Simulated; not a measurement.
AgBiO₃: input and output

Input file of the program:

```yaml
crystal:
  lattice:
    - [5.721728, 0.0, 0.0]
    - [-2.860864, 4.955162, 0.0]
    - [0.0, -3.303438, 5.449558]
  atoms:
    - { symbol: O, position: [0.5375, 0.479, 0.7815] }
    - { symbol: O, position: [0.3025, 0.84, 0.7815] }
    - { symbol: O, position: [0.9415, 0.244, 0.7815] }
    - { symbol: O, position: [0.4625, 0.521, 0.2185] }
    - { symbol: O, position: [0.6975, 0.16, 0.2185] }
    - { symbol: O, position: [0.0585, 0.756, 0.2185] }
    - { symbol: Bi, position: [0.3404, 0.6808, 0.0212] }
    - { symbol: Bi, position: [0.6596, 0.3192, 0.9788] }
    - { symbol: Ag, position: [0.1312, 0.2624, 0.3936] }
    - { symbol: Ag, position: [0.8688, 0.7376, 0.6064] }
  symmetry: { tolerance: 0.0003 }
kpoints:
  mp_grid: { grid: [6, 6, 6], shift: [0, 0, 0] }
magnetization:
  spin_polarized: false
scf:
  occupations: { method: fermi_dirac }
  lower_state_search: "off"
  max_iter: 200
hamiltonian:
  pseudopotentials: { kind: paw }
  xc: r2scan
basis:
  ecutwfc: 500
  fft_grid_basis: typed
output:
  forces: true
  stress: true
  eigenvalues: true
  bader: true
  populations: true
  elf: true
  write_potential: true
  volumetric_format: npy
  dos:
    e_range: [-12, 8]
    de: 0.05
    projected: { site_lists: { Ag: [Ag], Bi: [Bi], O: [O] } }
checkpoint:
  read: saved_state
```

The run starts from an earlier solution of this cell. 

Excerpt of what it printed:

```
Warning: crystal.lattice misses the space group found at crystal.symmetry.tolerance 3.0e-4 in a digit that the deck types, which is why this is a warning: making the lattice exact moves one of its numbers by a whole unit of that number's last typed decimal, or more. The operation that it misses by the most changes a squared length by the fraction 1.06e-6.
Pseudopotentials: kind: paw
Pseudopotential: O, paw, valence charge 6, recommended cutoff 500 eV (meta_gga), O.paw
Pseudopotential: Bi, paw, valence charge 15, recommended cutoff 500 eV (meta_gga), Bi.paw
Pseudopotential: Ag, paw, valence charge 19, recommended cutoff 500 eV (meta_gga), Ag.paw
Functional definition: r2SCAN
  exchange = r2scan_x(k0 = k0, k1 = k1, a1 = a1)
  correlation = r2scan_c
Crystal: 10 atoms, lattice volume = 154.506 Å³
Basis set: ecut = 500 eV, 3937 PW (Γ), exchange–correlation on 180×180×192 points (64 copies of the dense FFT grid, shifted against one another)
Bands: 63, of which v1, the nominal top of the filled ones, is band 52 counted from 1 (51 counted from 0)
Symmetry: 6 space group operations
Space group: R-3 (ITA 148), of the structure as read, at distance tolerance 1.6e-3 Å
k-points: 40 of 216
Initial density: read from a saved state, or passed on in memory by an earlier SCF of this step, an earlier step, the calling program or the single point that the run made first
Functional: x = r2scan, c = r2scan; τ floored in thin density (d = 2e-4 eV/Å³)
Free energy (F): -43432.4457 eV
Harris-Foulkes:  -43432.4457 eV  (|F-HF|=1.46e-8)
Internal energy: -43432.3977 eV  (E = F + TS)
E sigma→0 (E₀):  -43432.4217 eV
Entropy (-TS):   -0.0480 eV (-4.799 meV/atom)
Fermi energy:    8.3989 eV
--- Per-component energies (eV) ---
  E_band       = -1007.5411
  E_kinetic    = 2702.3457
  E_local      = -10927.2014  (includes V_loc(G=0)·N_el)
  E_nonlocal   = 1601.4631
  E_hartree    = 4331.9949
  E_xc         = -1061.7233
  E_vxc        = -1448.1673  (∫ρ·V_xc dr)
  E_paw        = -30203.1467  (= ΣΔE_a)
  E_vpaw       = -1698.3932  (= ΣTr[D̂ρ^β])
  E_aug_tail   = 0.0052  (compensation charges beyond the density's cutoff)
  E_vtau       = 98.4290  (kinetic-family band-sum trace: ∫τ·v_τ [+ j·A + Jᵃ·Aᵃ] dr)
  E_ewald      = -9876.6760
  E_core_change = 0.5408  (= ΣΔE_core)
  E_smearing   = -0.0480  (= −TS)
--- Forces (eV/Å), atoms counted from 1 ---
  atom   1  O      0.1345     0.0553    -0.0633
  atom   2  O     -0.1152     0.0888    -0.0633
  atom   3  O     -0.0193    -0.1441    -0.0633
  atom   4  O     -0.1345    -0.0553     0.0633
  atom   5  O      0.1152    -0.0888     0.0633
  atom   6  O      0.0193     0.1441     0.0633
  atom   7  Bi     0.0000     0.0000     0.1614
  atom   8  Bi     0.0000     0.0000    -0.1614
  atom   9  Ag     0.0000     0.0000     0.0121
  atom  10  Ag     0.0000     0.0000    -0.0121
--- Stress (GPa, compression-positive) ---
       -3.3170       0.0000       0.0000
        0.0000      -3.3170       0.0000
        0.0000       0.0000      -2.9767
  P = ⅓ Tr σ = -3.2036 GPa (-32.036 kbar)
--- Löwdin populations: 10 sites ---
  site symbol       q [e]
     0      O      6.8308
     1      O      6.8308
     2      O      6.8308
     3      O      6.8308
     4      O      6.8308
     5      O      6.8308
     6     Bi     13.0307
     7     Bi     13.0307
     8     Ag     18.2350
     9     Ag     18.2350
  spilling = 0.0047 (of n_electrons = 104.0000)
--- Bader charges: 10 sites ---
  site symbol  charge [e]  shift [e]
     0      O     -1.0814     0.0005
     1      O     -1.0814     0.0005
     2      O     -1.0814     0.0005
     3      O     -1.0814     0.0005
     4      O     -1.0814     0.0005
     5      O     -1.0814     0.0005
     6     Bi      2.4789     0.0028
     7     Bi      2.4789     0.0028
     8     Ag      0.7652     0.0012
     9     Ag      0.7652     0.0012
```

Absolute energies hang on the potentials; compare differences alone.

Origin: a database entry at a rescaled volume.

Run time: the run behind this (10 atoms in its input) took 1.9 min (wall time) on one thread (processor not recorded). The program was a development build.
